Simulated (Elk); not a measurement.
# In: levels along high-symmetry lines

```yaml
crystal:
  lattice:
    - [3.36384, 0.00000, 0.00000]
    - [-1.68192, 2.91317, 0.00000]
    - [0.00000, 0.00000, 10.79971]
  atoms:
    - { symbol: In, position: [0.00000, 0.00000, 0.00000] }
    - { symbol: In, position: [0.33333, 0.66667, 0.25000] }
    - { symbol: In, position: [0.00000, 0.00000, 0.50000] }
    - { symbol: In, position: [0.66667, 0.33333, 0.75000] }
```

Atom numbers follow the list: In1, In2, In3, In4.

The cell is the one relaxed in the Materials Project (mp-1184511), not relaxed further here; entries there can be hypothetical.

Spin–orbit coupling is left out, though it moves levels of the heavy atoms by tenths of an eV or more.

The calculation used DFT, PBE, all-electron APW+lo, Dirac cores, scalar-relativistic bands (Elk 11.2.3 with local patches).

Numerical set-up: a Γ-centred 11×11×3 k mesh, Fermi–Dirac smearing of 0.0544 eV, R·Kmax = 8 on the mean sphere radius, lmax = 10, no spin polarisation; no run of a second program bears this one out, and levels, gaps and moments can depend on Elk's basis and start.

Points in fractions of the reciprocal vectors of this cell: Γ (0, 0, 0), M (0.5, 0, 0), K (0.333, 0.333, 0), A (0, 0, 0.5), L (0.5, 0, 0.5), H (0.333, 0.333, 0.5). The path joins them by straight lines in the order Γ–M–K–Γ–A–L–H–A–L; legs that retrace an earlier one aren't tabulated. Energies are in eV from the Fermi level.

Question: Is there a gap?

Answer: none: bands cross the Fermi level, a metal.

Question: List the levels between -20 and 10 eV at the symmetry points.

Answer: 
Γ: -14.64, -14.60, -14.58 (×3), -14.57 (×2), -14.56, -14.53 (×2), -14.52 (×2), -14.44 (×2), -14.37 (×2), -14.34 (×2), -14.26 (×2), -9.44, -8.03, -8.02, -4.10, -3.24, 3.39, 3.40, 8.13 (×2), 8.98 (×2), 9.15 (×2)
M: -14.77, -14.71, -14.66 (×2), -14.65, -14.58 (×2), -14.54, -14.51, -14.43, -14.41, -14.38, -14.36, -14.27, -14.27, -14.25 (×2), -14.24, -14.23, -14.22, -4.79, -4.47, -3.52, -3.00, -3.00, -2.74, 0.40, 0.52, 1.42, 2.36, 3.90, 5.48, 5.49, 6.38, 7.04, 7.33, 8.15, 8.41, 8.52, 9.58, 9.94
K: -14.65 (×2), -14.63, -14.60 (×2), -14.53, -14.49, -14.47 (×2), -14.44 (×2), -14.42, -14.40 (×2), -14.34 (×2), -14.30, -14.28 (×2), -14.27, -3.43, -3.10 (×2), -2.48, -1.37, -0.96 (×4), 2.08, 2.30 (×2), 2.68, 3.97 (×2), 7.72, 9.48 (×2)
A: -14.62 (×2), -14.57 (×2), -14.56 (×4), -14.55 (×4), -14.41 (×4), -14.29 (×4), -9.09 (×2), -6.24 (×2), -0.42 (×2), 7.70 (×2), 8.39 (×4), 9.81 (×4)
L: -14.74 (×2), -14.66 (×2), -14.61 (×2), -14.56 (×2), -14.53 (×2), -14.31 (×2), -14.30 (×2), -14.27 (×2), -14.27 (×2), -14.24 (×2), -4.53 (×2), -3.89 (×2), -1.54 (×2), -1.12 (×2), 3.60 (×2), 4.31 (×2), 5.01 (×2), 7.19 (×2), 7.59 (×2), 9.29 (×2)
H: -14.68 (×2), -14.60 (×2), -14.51 (×4), -14.45 (×2), -14.44 (×2), -14.39 (×2), -14.37 (×2), -14.29 (×2), -14.26 (×2), -3.11 (×2), -3.05 (×2), -1.66 (×2), -0.04 (×2), 0.56 (×2), 0.79 (×2), 5.34 (×2), 5.37 (×2), 7.57 (×2)

Run time: the Elk run behind this (4 atoms in its input) needed 3.2 min on one thread of Arm Neoverse V1. Command: `OMP_NUM_THREADS=1 elk`. The host was shared with other jobs.
